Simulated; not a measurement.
A calculation with the program of CoTe (native input, structure typed inline):

Contents of input.yaml:

```yaml
crystal:
  lattice:
    - [3.72389151, 0.0, 0.0]
    - [-1.861945755, 3.2249846486, 0.0]
    - [0.0, 0.0, 5.13640209]
  atoms:
    - { symbol: Te, position: [0.6666666667, 0.3333333333, 0.75] }
    - { symbol: Te, position: [0.3333333333, 0.6666666667, 0.25] }
    - { symbol: Co, position: [0.0, 0.0, 0.5] }
    - { symbol: Co, position: [0.0, 0.0, 0.0] }
hamiltonian:
  xc: r2scan
  pseudopotentials: { kind: paw }
  dispersion: d4
  hubbard: { sites: [{ species: Co, l: d, u_eff: 6.0 }], double_counting: amf }
magnetization:
  spin_polarized: true
kpoints:
  mp_grid: { grid: [8, 8, 5] }
scf:
  occupations: { method: fermi_dirac, width: 0.15 }
output:
  forces: true
  stress: true
  eigenvalues: true
```

Potentials or basis: built-in PAW.

Run with:

```bash
$ dft run input.yaml --threads 2 --pin off --max-ram 5120MiB --backend cpu --events-out ev --progress --plain --runs-dir out
```

The cell isn't the ideal one: volume scaled by 0.88.

**Question.** Write the same calculation in another form: ASE script, structure from a CIF.

**Answer.** As run:

Contents of run.py:

```python
import json

import ase.io
import numpy as np

import dft as az

atoms = ase.io.read("CoTe.cif")
atoms.info.pop("occupancy", None)

calculation = (
    az.Crystal.from_ase(atoms)
    .calculation()
    .kpoints(8, 8, 5)
    .functional("r2scan", dispersion="d4")
    .pseudopotentials(kind="paw")
    .hubbard(double_counting="amf")
    .hubbard("Co", "d", u_eff=6.0)
    .spin("collinear")
    .occupations(method="fermi_dirac", width=0.15)
    .forces()
    .stress()
    .band_table(publish=True)
)
outcome = calculation.run(threads=2, events_out="events.jsonl")

report = outcome.report
for line in open("events.jsonl"):
    event = json.loads(line)
    if event["event"] == "scf_iter":
        d = event["data"]
        print(f"SCF {d['iter']:3d}  HF = {d['harris_foulkes_ev']:.6f} eV  dr2 = {d['dr2_ev']:.2e} eV")
    elif event["event"] in ("relax_step", "md_step"):
        d = event["data"]
        print(f"{event['event']} {d['step']:3d}  E = {d['lagrangian_ev']:.6f} eV")
np.set_printoptions(precision=5, suppress=True, linewidth=110)
print("converged:", report["converged"], "after", report["n_iterations"], "iterations")
print(f"free energy {report['free_energy_ev']:.6f} eV, Fermi level {report['fermi_energy_ev']:.4f} eV")
for key in ("band_edges_ev", "magnetization_mub", "site_moments_mub", "site_moments_nc_mub", "forces_ev_ang",
                "stress_gpa"):
    if report.get(key) is not None:
        print(key, np.array(report[key]), sep="\n")
```

Contents of CoTe.cif:

```cif
data_CoTe
_cell_length_a 3.72389151
_cell_length_b 3.72389151
_cell_length_c 5.13640209
_cell_angle_alpha 90.00000000
_cell_angle_beta 90.00000000
_cell_angle_gamma 120.00000000
_space_group_name_H-M_alt 'P6_3/mmc'
_space_group_name_Hall '-P 6c 2c'
_space_group_IT_number 194
loop_
_space_group_symop_operation_xyz
'x,y,z'
'-x,-y,-z'
'x-y,x,z+1/2'
'-x+y,-x,-z+1/2'
'-y,x-y,z'
'y,-x+y,-z'
'-x,-y,z+1/2'
'x,y,-z+1/2'
'-x+y,-x,z'
'x-y,x,-z'
'y,-x+y,z+1/2'
'-y,x-y,-z+1/2'
'-y,-x,-z+1/2'
'y,x,z+1/2'
'-x,-x+y,-z'
'x,x-y,z'
'-x+y,y,-z+1/2'
'x-y,-y,z+1/2'
'y,x,-z'
'-y,-x,z'
'x,x-y,-z+1/2'
'-x,-x+y,z+1/2'
'x-y,-y,-z'
'-x+y,y,z'
loop_
_atom_site_label
_atom_site_type_symbol
_atom_site_symmetry_multiplicity
_atom_site_Wyckoff_symbol
_atom_site_fract_x
_atom_site_fract_y
_atom_site_fract_z
_atom_site_occupancy
Te1 Te 2 c 0.6666666667 0.3333333333 0.7500000000 1
Co1 Co 2 a 0.0000000000 0.0000000000 0.5000000000 1
```

Potentials or basis: built-in PAW.

Command:

```sh
$ python run.py
```

Both were run:

|  | native input, structure typed inline | ASE script, structure from a CIF |
| --- | --- | --- |
| Pressure | 43.7 GPa | 43.7 GPa |
| Band gap on the k mesh | none (metal or under the smearing width) | none (metal or under the smearing width) |
| Net moment | 2.19 μB per cell | 2.19 μB per cell |
| Absolute moment | 3.45 μB per cell | 3.45 μB per cell |
| Site moments | Te -0.19; Co +1.37 μB | Te -0.19; Co +1.37 μB |

Keys that steer only the numerical path or the files written may differ.

Caveat: the magnetic or orbital state may not be the lowest; the PAW data sets were made with another functional, which shifts forces and pressure a little; pairwise dispersion overbinds metals, which lowers pressure and volume; the U is typed as a test and isn't derived for this compound.

Of two timed runs behind this (r2SCAN+D4+U single point; inputs of 4 atoms), the shorter took 74 s of wall time and the longer 78 s, on 2 threads of Arm Neoverse V2. The hosts were shared, so the times are rough. The program was a development build.
